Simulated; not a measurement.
Ta2N:

```
Ta N
1.0
     3.11286    0.00000    0.00000
    -1.55643    2.69582    0.00000
     0.00000    0.00000    4.86984
Ta N
2 1
Direct
  0.33333 0.66667 0.25471
  0.66667 0.33333 0.74529
  0.00000 0.00000 0.00000
```

The cell comes from a database or a generator and needn't be the stable form of this composition.

Program: an electronic-structure code. Alike in all runs: task band structure; potentials or basis all-electron LAPW, scalar-relativistic; no spin polarisation; cell as given; k mesh 10 × 10 × 6; cutoff (eV) 337; smearing fermi-dirac 0.05 eV; basis error allowed 0.002 eV/atom.

**Question.** Order these runs on this cell by their pressure, lowest first.
A. level r2SCAN
B. level PBEsol
C. level LDA

**Answer.** C (-14.5 GPa), B (-9.1 GPa), A (-5.2 GPa).

Runs at the PBE level aren't shown here.

Wall times with 3 atoms in the input: LDA band structure, 43 s; PBEsol band structure, 44 s; r2SCAN band structure, 47 s. They ran on 2 threads of Arm Neoverse V1. This isn't a like-for-like benchmark. The hosts were shared, and the program was a development build.
